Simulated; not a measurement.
# Calculated electric field gradients for ZrO2 under strain

The cell is a refined structure from the COD, relaxed with PBE at fixed cell and then changed (z compressed by 2 %, ions relaxed).

```xyz
12
Lattice="5.1420 0.0000 0.0000 0.0000 5.2087 0.0000 -0.8464 0.0000 5.1372" Properties=species:S:1:pos:R:3 pbc="T T T"
Zr    1.2438    0.2122    1.0750
Zr    3.4750    2.8166    1.4936
Zr    3.0518    4.9965    4.0622
Zr    0.8206    2.3921    3.6436
O     0.1312    1.8484    1.6648
O     4.5876    4.4527    0.9038
O     4.1644    3.3603    3.4724
O    -0.2920    0.7560    4.2334
O     1.8903    3.9533    2.4860
O     2.8286    1.3489    0.0825
O     2.4053    1.2554    2.6511
O     1.4670    3.8597    5.0546
```

Atoms are numbered from 1 in the order listed; like atoms form one site, named after its first atom.

All values are calculated (DFT, PBE, plane waves and PAW, scalar-relativistic, 420 eV cutoff, Γ-centred 6×6×6 k-points, Fermi–Dirac smearing 0.02 eV), not measured.

Conventions: |V_zz| ≥ |V_yy| ≥ |V_xx|, η = (V_xx − V_yy)/V_zz, C_Q = eQV_zz/h.

91Zr: I = 5/2, Q = -176.0 mb; 17O: I = 5/2, Q = -25.58 mb. Q values from Pyykkö, Mol. Phys. 116, 1328 (2018).

(1) Which values are expected at the nuclei?

Answers

(1) 

```csv
site,atoms (order as listed),first shell,"V_xx, V_yy, V_zz (10²¹ V/m²)",η,C_Q (MHz)
Zr,"1, 2, 3, 4",7 O at 2.05–2.22 Å,"-3.15, -3.48, 6.63",0.05,-28.2
O5,"5, 6, 7, 8",3 Zr at 2.05–2.16 Å,"-0.055, -1.28, 1.33",0.92,-0.825
O9,"9, 10, 11, 12",4 Zr at 2.14–2.22 Å,"0.11, 1.21, -1.31",0.84,0.812
```

Without spin–orbit coupling (the program notes it for Zr) the gradients can shift by some per cent, and by up to a factor of two, as the program warns. At this changed cell the PBE pressure is 8 GPa.

Timing: the run behind this (12 atoms in its input) took 37 s of wall time on 4 threads of Arm Neoverse V2, with a peak memory of 0.91 GiB. Command: `dft run input.yaml --threads 4 --pin off --max-ram 8192MiB --backend cpu --events-out ev --progress --plain --runs-dir out`. The host was shared with other jobs. The program was a development build.
